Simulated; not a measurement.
**V: the effect of functional**

V:

```xyz
1
Lattice="-1.5144 1.5144 1.5144 1.5144 -1.5144 1.5144 1.5144 1.5144 -1.5144" Properties=species:S:1:pos:R:3 pbc="T T T"
V     0.0000    0.0000    0.0000
```

Alike in all runs:

| Item | Value |
| --- | --- |
| Program | unnamed code |
| Task | band structure |
| Potentials or basis | all-electron LAPW, scalar-relativistic |
| Basis error allowed | 0.001 eV/atom |
| k mesh | 12 × 12 × 12 |
| Occupations | fermi-dirac, width 0.05 eV |
| Spin | collinear spin, ferromagnetic start |
| Starting moments | [2.0] μB |

```csv
functional,cutoff,pressure (GPa),moment (μB)
PBEsol,257 eV (chosen from the basis error),-12.1,0.00
LDA,257 eV (chosen from the basis error),-17.8,0.00
r2SCAN,258 eV (chosen from the basis error),?,?
```

**Question.** What does the run with functional r2SCAN give?

**Answer.** Pressure -6.7 GPa; moment 0.55 μB.

Caveats: the starting moments weren't kept (some runs).

Runs at the PBE level aren't shown here.

Wall-clock times: LDA band structure, 5.5 s; PBEsol band structure, 6.3 s; r2SCAN band structure, 13 s. They ran on 2 threads of Arm Neoverse V2. Each time covers all that its run computed. The hosts were shared, and the program was a development build.
